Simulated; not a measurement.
**Convergence of Ti2AlC with the plane-wave cutoff**

Method: DFT PBE, scalar-relativistic, plane waves, PAW.

```cif
data_structure
_symmetry_space_group_name_H-M 'P 1'
_symmetry_Int_Tables_number 1
_cell_length_a 2.9781
_cell_length_b 3.0225
_cell_length_c 13.8221
_cell_angle_alpha 90.917
_cell_angle_beta 89.023
_cell_angle_gamma 120.446
_cell_volume 107.24
loop_
_atom_site_label
_atom_site_type_symbol
_atom_site_fract_x
_atom_site_fract_y
_atom_site_fract_z
_atom_site_occupancy
Ti1 Ti 0.34660 0.68396 0.08151 1
Ti2 Ti 0.63451 0.33067 0.58707 1
Ti3 Ti 0.66203 0.33924 0.91858 1
Ti4 Ti 0.34378 0.65595 0.41850 1
Al1 Al 0.35269 0.67247 0.74523 1
Al2 Al 0.62850 0.30402 0.24926 1
C1 C 0.03662 0.03834 0.00081 1
C2 C 0.96858 0.98971 0.49982 1
```

```
Γ-centred k-mesh               : 12×12×2
occupation rule                : Gaussian smearing, 0.1 eV
spin treatment                 : unpolarised
valence charge of the PAW sets : Ti 12, Al 3, C 4
```

The atoms stay fixed while the plane-wave cutoff is varied. ΔE is the energy extrapolated to zero smearing, less that of the reference run (600 eV). The cell was strained and its atoms displaced at random, so that forces don't vanish. Pressure is positive in compression and holds a correction for the finite cutoff (Pulay stress).

Times are rough; the reference took 37 s on 2 threads of Intel(R) Xeon(R) Processor @ 2.70GHz, on a shared host, peak memory 0.98 GiB.

Question: One run gave ΔE = 1.67 meV/atom and P = 8.69 GPa. Which plane-wave cutoff did it use, of 200, 250, 300, 350, 420?

Answer: 420 eV. All runs:

| cutoff (eV) | ΔE (meV/atom) | P (GPa) | largest change of a force component (eV/Å) | plane waves at Γ | wall time (s) |
| --- | --- | --- | --- | --- | --- |
| 200 | 3042 | 14.56 | 0.567 | 689 | 9.7 |
| 250 | 654 | 5.64 | 0.508 | 951 | 12 |
| 300 | 116 | 8.87 | 0.067 | 1283 | 15 |
| 350 | 15.5 | 8.79 | 0.017 | 1607 | 18 |
| 420 | 1.67 | 8.69 | 0.001 | 2055 | 24 |
| 600 | 0.00 | 8.68 | 0.000 | 3531 | 37 |

7 further runs of this set didn't finish or converge.